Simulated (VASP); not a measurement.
**Te2W: single point with PBE**

The system is Te2W.

```
W Te
1.0
     3.56155    0.00000    0.00000
    -1.78077    3.08439    0.00000
     0.00000    0.00000   14.84723
W Te
2 4
Direct
  0.66667 0.33333 0.75000
  0.33333 0.66667 0.25000
  0.33333 0.66667 0.62918
  0.66667 0.33333 0.37082
  0.66667 0.33333 0.12918
  0.33333 0.66667 0.87082
```

Measurements of this composition are mostly on another form, of space group No. 31.

```yaml
Program: VASP 6.6.1
Task: single point
Functional: PBE
Potentials_or_basis: VASP PAW PBE potentials, release 64 (W_sv, Te)
Cutoff: 520 eV
k_mesh: 9 × 9 × 2
Occupations: fermi-dirac, width 0.05 eV
Spin: no spin polarisation
Further_INCAR_settings: ALGO = Normal; EDIFF = 1e-07; NBANDS = 35
```

```json
{
  "Pressure": "1.3 GPa",
  "Largest force": "0.291 eV/Å",
  "Band gap on the k mesh": "0.95 eV, direct"
}
```

Forces on the atoms (eV/Å):
```
W    0.000  0.000  0.000
W    0.000  0.000  0.000
Te   0.000  0.000 -0.291
Te   0.000  0.000  0.291
Te   0.000  0.000 -0.291
Te   0.000  0.000  0.291
```

Stress tensor (GPa, compression positive):
```
0.74 0.00 0.00
0.00 0.74 0.00
0.00 0.00 2.29
```

Levels at points of the mesh, in eV from the valence-band top:
```
           k point  band 24  band 25  band 26  band 27  band 28  band 29
(0.00, 0.00, 0.00)    -0.93    -0.83    -0.08     2.96     2.96     3.01
(0.00, 0.00, 0.50)    -1.02    -0.24    -0.24     2.98     2.98     2.98
```

Wall time 2.2 min on 1 thread of Intel(R) Xeon(R) Platinum 8488C (Sapphire Rapids) (shared host), peak memory 0.33 GiB.

Caveat: spin-orbit coupling is left out, which moves the levels of the heavy elements; an odd mesh through Γ misses points on the zone boundary, where band edges often lie; this functional lacks dispersion, which binds the layers, so the pressure and a relaxed spacing across them are unreliable.
